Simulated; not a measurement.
The system is VS2.

```xyz
3
Lattice="3.2697 0.0000 0.0000 -1.6348 2.8316 0.0000 0.0000 0.0000 5.9331" Properties=species:S:1:pos:R:3 pbc="T T T"
V     0.0000    0.0000    0.0000
S     0.0000    1.8877    1.4202
S     1.6348    0.9439    4.5128
```

The cell is a database's computed one.

```yaml
Program: an electronic-structure code
Task: relaxation of cell and atoms
Functional: revPBE
Dispersion: D4
Potentials_or_basis: built-in PAW
Cutoff: "420 eV (not typed: the program's choice for these potentials)"
k_mesh: 9 × 9 × 5
Occupations: fermi-dirac, width 0.05 eV
Spin: collinear spin, ferromagnetic start
Starting_moments: "[2.0, 0.0, 0.0] μB"
```

At the start: volume 18.31 Å³/atom.

Problem. Where does the relaxation end?

Solution. It ends after 7 steps and the volume is 15.75 Å³/atom (-14.0 %); space group P-3m1 (No. 164, to 0.05 Å); moment 0.00 μB per cell.

The path:
| step | energy change (eV) | largest force (eV/Å) | volume (Å³) |
| --- | --- | --- | --- |
| 1 | 0.0000 | 0.1805 | 54.93 |
| 2 | -0.1174 | 0.5944 | 47.54 |
| 3 | -0.1368 | 0.3051 | 47.09 |
| 4 | -0.1441 | 0.0069 | 47.45 |
| 5 | -0.1443 | 0.0087 | 47.17 |
| 6 | -0.1443 | 0.0005 | 47.26 |
| 7 | -0.1426 | 0.0011 | 47.26 |

Final structure:
```xyz
3
Lattice="3.1392 0.0000 0.0000 -1.5696 2.7186 0.0000 0.0000 0.0000 5.5375" Properties=species:S:1:pos:R:3 pbc="T T T"
V     0.0000    0.0000    0.0000
S     0.0000    1.8124    1.4637
S     1.5696    0.9062    4.0738
```

Caveat: the plane-wave basis is chosen anew once the cell has moved, so the energies of steps on either side of that aren't comparable; the PAW data sets come from PBE, with cores solved anew for the run's functional, which leaves a small shift of forces and pressure; the starting moments weren't kept.

Timing: the revPBE+D4 cell relaxation behind this (3 atoms in its input) took 7.9 s of wall time on 2 threads of AMD EPYC 9R45 (Zen 5), with a peak memory of 0.53 GiB. Command: `dft run input.yaml --threads 2 --pin off --max-ram 5632MiB --backend cpu --events-out ev --progress --plain --runs-dir out`. The host was shared, and the program was a development build.
